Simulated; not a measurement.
## A series in space group Fm-3m

All 5 crystals share space group Fm-3m (No. 225) and the same kinds of sites, 2 atoms in the primitive cell. They are database entries and needn't be the stable phases. The set is a selection: crystals with an unstable lattice, a very soft shear in a metal or doubtful stress slopes were left out. Cells are relaxed by PAW under the functional.

Quantity: elastic moduli (Hill averages, relaxed ions; θ_D from sound speeds over directions). Level: r²SCAN, all-electron LAPW, scalar-relativistic.

| crystal | cell (conventional) | k mesh | smearing (eV) | B (GPa) | G (GPa) | C11 (GPa) | C44 (GPa) | ν | θ_D (K) |
| --- | --- | --- | --- | --- | --- | --- | --- | --- | --- |
| SnTe | a = 6.370 Å | 14×14×14 | 0.10 | 43.9 | 29.7 | 125 | 17.5 | 0.224 | 214 |
| BaTe | a = 7.062 Å | 6×6×6 | none | 30.7 | 18.0 | 72.9 | 12.1 | 0.255 | 174 |
| TePb | a = 6.536 Å | 8×8×8 | none | ? | ? | ? | ? | ? | ? |
| TiC | a = 4.328 Å | 16×16×16 | 0.10 | 262 | 191 | 528 | 186 | 0.207 | 949 |
| ZrN | a = 4.587 Å | 16×16×16 | 0.10 | 262 | 161 | 554 | 130 | 0.245 | 674 |

Problem. What did the calculation give for TePb?

Solution. B = 42.1 GPa, G = 26.2 GPa, C11 = 114 GPa, C44 = 15.4 GPa, ν = 0.242, θ_D = 175 K.

Known limits: the gap is closed or tiny at this level, so small that the run used smearing; responses move with mesh and smearing (SnTe); rock-salt SnTe distorts to a rhombohedral form at low temperature, and its gap hangs on spin-orbit coupling (SnTe); no spin-orbit coupling on heavy atoms (TePb); responses of metals move with mesh and smearing (TiC, ZrN).

Cost: 5 timed runs behind this (r2SCAN elastic-constant; inputs of 2 atoms) took 2.3 to 13 min of wall time each (median 4 min), on one thread of various Arm Neoverse and Intel Xeon processors. Launch command of the longest: `dft run input.yaml --threads 1 --pin off --max-ram 2560MiB --backend cpu --events-out ev --progress --plain --runs-dir out`. The hosts were shared with other jobs. The program was a development build.
